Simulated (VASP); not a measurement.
The system is MgCl2.

```
Cl Mg
1.0
     9.55426    0.00000    0.00000
     0.00000    3.91788    2.12375
     0.00000   -3.91788    2.12375
Cl Mg
4 2
Direct
  0.75000 0.72968 0.35708
  0.00000 0.07084 0.07084
  0.50000 0.07084 0.07084
  0.25000 0.35708 0.72968
  0.75000 0.05532 0.02024
  0.25000 0.02024 0.05532
```

The cell comes from a database or a generator and needn't be the stable form of this composition.

| Item | Value |
| --- | --- |
| Program | VASP 6.6.1 |
| Task | single point |
| Functional | PBE |
| Potentials or basis | VASP PAW PBE potentials, release 64 (Cl, Mg) |
| Cutoff | 520 eV |
| k mesh | 3 × 7 × 7 |
| Occupations | fermi-dirac, width 0.05 eV |
| Spin | no spin polarisation |

On this cell: pressure -0.1 GPa; largest force 0.065 eV/Å; band gap on the k mesh 3.39 eV, indirect (least direct gap 3.78 eV).

The same run follows on a disturbed copy (atoms moved at random, drawn with an rms of 0.05 Å):

```
Cl Mg
1.0
     9.55426    0.00000    0.00000
     0.00000    3.91788    2.12375
     0.00000   -3.91788    2.12375
Cl Mg
4 2
Direct
  0.75235 0.73104 0.36056
  0.00332 0.06970 0.07211
  0.50182 0.08133 0.07186
  0.24832 0.36462 0.73843
  0.74699 0.05482 0.00936
  0.25095 0.01312 0.04583
```

Task: What does the disturbed cell give?

Result: The energy moves by +5.2 meV/atom; pressure 0.0 GPa; largest force 0.457 eV/Å; band gap on the k mesh 3.39 eV, indirect (least direct gap 3.73 eV).

Forces in eV/Å, atoms in the order of the input:
```
Cl   0.004  0.132 -0.110
Cl  -0.308  0.012 -0.055
Cl  -0.195 -0.058 -0.047
Cl   0.104  0.027 -0.200
Mg   0.389 -0.163  0.176
Mg   0.007  0.050  0.237
```

Stress tensor (GPa, compression positive):
```
-0.09  0.06 -0.05
 0.06  0.01  0.09
-0.05  0.09  0.21
```

Caveats: an odd mesh through Γ misses points on the zone boundary, where band edges often lie.

Of two timed runs behind this (PBE single point; inputs of 6 atoms), the shorter took 1.8 min of wall time and the longer 3.9 min, on one MPI rank of Intel Xeon Platinum 8559C (Emerald Rapids). Launch command: `mpirun -np 1 vasp_std > vasp.out`. The hosts were shared, so the times are rough.
